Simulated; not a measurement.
**Structures of NbAgO$_{3}$: which is lowest?**

Plane-wave DFT with scalar-relativistic PAW potentials, cutoff 420 eV, Γ-centred meshes chosen by cell and gap, Gaussian smearing with energies taken to zero width. Every cell was relaxed (cell and atoms) in a run of its own, within the symmetry of its start. Functional: PBE.

Relaxed structures (starts from databases or built by putting these elements on another compound's sites):
A. Pm-3m, 5 atoms in the computed cell, a = 3.992 Å; sites (symmetry × multiplicity) Nb m-3m × 1, Ag m-3m × 1, O 4/mm.m × 3; start: database
B. P6_3/mmc, 10 atoms in the computed cell, a = 5.592 Å, c = 5.454 Å; sites (symmetry × multiplicity) Nb -3m. × 2, Ag -6m2 × 2, O mm2 × 6; start: built

Task: Rank them by energy. Could pressure change the order?

Result:
```csv
structure,group,E − E(lowest) (meV/atom),V (Å³/atom),gap on mesh (eV)
A,Pm-3m,0.0,12.73,1.42
B,P6_3/mmc,356,14.77,1.45
```

A is lowest, 356 meV/atom under B. The lowest is also the densest of these, so pressure wouldn't bring one of the others in at first order. Other structures may lie lower than all of these, and vibrations aren't counted.

Run times: of two timed runs behind this (PBE cell relaxation; inputs of 5 to 10 atoms), the shorter took 5.9 s of wall time and the longer 83 s, on 1 to 4 threads of Arm Neoverse V2. The hosts were shared, so the times are rough. The program was a development build.
